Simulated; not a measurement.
The system is BP.

```
CELL_PARAMETERS angstrom
0.00000 2.26900 2.26900
2.26900 0.00000 2.26900
2.26900 2.26900 0.00000
ATOMIC_POSITIONS crystal
P 0.78092 0.76391 0.72394
B 0.97963 0.00216 0.00240
```

The cell isn't the ideal one: atoms moved at random, drawn with an rms of 0.15 Å.

| Property | Result |
| --- | --- |
| Program | unnamed code |
| Task | relaxation of the atoms |
| Functional | BLYP |
| Dispersion | D3(BJ)+ATM |
| Potentials or basis | JTH PAW |
| Cutoff | 840 eV |
| Density cutoff | 3360 eV |
| k mesh | 7 × 7 × 7 |
| Occupations | gaussian, width 0.025 eV |
| Spin | no spin polarisation |

At the start: pressure -1.0 GPa; volume 11.68 Å³/atom.

Task: Where does the relaxation end?

Result: Over 6 steps the energy falls by 108.7 meV/atom; space group F-43m (No. 216, to 0.05 Å).

The path:
```tsv
step	energy change (eV)	largest force (eV/Å)	pressure (GPa)
1	0.0000	2.6477	-0.96
2	-0.1557	1.4497	-2.39
3	-0.2157	0.2526	-2.94
4	-0.2172	0.0737	-2.96
5	-0.2173	0.0304	-2.96
6	-0.2173	0.0000	-2.96
```

Final structure:
```
P B
1.0
     0.00000    2.26900    2.26900
     2.26900    0.00000    2.26900
     2.26900    2.26900    0.00000
P B
1 1
Direct
  0.75528 0.75804 0.73817
  0.00528 0.00804 0.98817
```

Caveat: the potentials were made for another functional, which shifts forces and pressure; the thresholds are loose for stress.

Run time: the run behind this (2 atoms in its input) took 34 s of wall time on 2 threads of Arm Neoverse V1. The host was shared, and the program was a development build.
